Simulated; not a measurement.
## How settings move the G0W0 gap of Ba2HN (R-3m)

Ba2HN (from a published structure, hydrogen sites as listed), relaxed with r2SCAN; one-shot G0W0 without spin-orbit coupling. Computed at 0 K without zero-point motion; spin polarisation is off.

Space group R-3m:H (No. 166). a = 4.008 Å, b = 4.008 Å, c = 20.719 Å, α = 90.00°, β = 90.00°, γ = 120.00°

| atom | site | symmetry | x | y | z |
| --- | --- | --- | --- | --- | --- |
| Ba | 6c | 3m | 0.0000 | 0.0000 | 0.2391 |
| H | 3a | -3m | 0.0000 | 0.0000 | 0.0000 |
| N | 3b | -3m | 0.3333 | 0.6667 | 0.1667 |

Gaps are read over the mesh points alone. G0W0 values are finite-basis, finite-mesh values.
```json
{"start": "PBE", "potentials": "PAW", "frequency model": "contour deformation", "mesh": "4×4×4", "empty bands": "218", "screening cutoff (eV)": "100", "Kohn-Sham gap (eV)": "1.10", "G0W0 gap (eV)": "1.63"}
{"start": "PBE", "potentials": "PAW", "frequency model": "contour deformation", "mesh": "4×4×4", "empty bands": "526", "screening cutoff (eV)": "180", "Kohn-Sham gap (eV)": "1.10", "G0W0 gap (eV)": "1.78"}
{"start": "PBE", "potentials": "PAW", "frequency model": "contour deformation", "mesh": "4×4×4", "empty bands": "1022", "screening cutoff (eV)": "260", "Kohn-Sham gap (eV)": "1.10", "G0W0 gap (eV)": "1.84"}
{"start": "HSE06", "potentials": "PAW", "frequency model": "contour deformation", "mesh": "4×4×4", "empty bands": "526", "screening cutoff (eV)": "180", "Kohn-Sham gap (eV)": "1.98", "G0W0 gap (eV)": "2.23"}
{"start": "r2SCAN", "potentials": "PAW", "frequency model": "contour deformation", "mesh": "4×4×4", "empty bands": "526", "screening cutoff (eV)": "180", "Kohn-Sham gap (eV)": "1.34", "G0W0 gap (eV)": "1.87"}
{"start": "PBE0", "potentials": "PAW", "frequency model": "contour deformation", "mesh": "4×4×4", "empty bands": "526", "screening cutoff (eV)": "180", "Kohn-Sham gap (eV)": "2.69", "G0W0 gap (eV)": "2.48"}
{"start": "PBE", "potentials": "PAW", "frequency model": "Godby-Needs pole", "mesh": "4×4×4", "empty bands": "526", "screening cutoff (eV)": "180", "Kohn-Sham gap (eV)": "1.10", "G0W0 gap (eV)": "1.70"}
{"start": "PBE", "potentials": "PAW", "frequency model": "contour deformation", "mesh": "6×6×6", "empty bands": "156", "screening cutoff (eV)": "80", "Kohn-Sham gap (eV)": "1.12", "G0W0 gap (eV)": "1.61"}
{"start": "PBE", "potentials": "norm-conserving", "frequency model": "contour deformation", "mesh": "4×4×4", "empty bands": "526", "screening cutoff (eV)": "180", "Kohn-Sham gap (eV)": "1.10", "G0W0 gap (eV)": "1.79"}
```

G0W0 moves the gap on the mesh from 1.10 eV (PBE) to 1.84 eV (k = (1/4, -1/2, -1/4) to F). Renormalisation factors Z lie between 0.67 and 0.77.

Raising bands and cutoff together moves the gap by +0.15 eV (100 to 180 eV), then +0.06 eV (180 to 260 eV); the last step is still large, so the basis limit isn't reached. Starting from HSE06 (1.98 eV against PBE's 1.10 eV) gives 2.23 eV, +0.45 eV from G0W0@PBE at the same screening cutoff. Starting from r2SCAN (1.34 eV against PBE's 1.10 eV) gives 1.87 eV, +0.09 eV from G0W0@PBE at the same screening cutoff. Starting from PBE0 (2.69 eV against PBE's 1.10 eV) gives 2.48 eV, +0.70 eV from G0W0@PBE at the same screening cutoff. The Godby-Needs plasmon pole differs from contour deformation by -0.08 eV. Norm-conserving potentials (wave cutoff 1240 eV against 420 eV) shift the quasiparticle gap by +0.01 eV and the PBE gap by 0.00 eV. r2SCAN runs take a wave cutoff of 500 eV.

Coordinates of k points refer to the reciprocal vectors of the primitive cell of the runs.

The program warns that the k mesh is coarse for exact exchange in some of these runs, so their gaps aren't converged.

Run times: 9 timed runs behind this (inputs of 4 atoms) took 11 to 56 s of wall time each (median 41 s), on one NVIDIA H100 GPU, with 2 threads of AMD EPYC 7R13 (Zen 3). The hosts were shared, so the times are rough. The program was a development build.
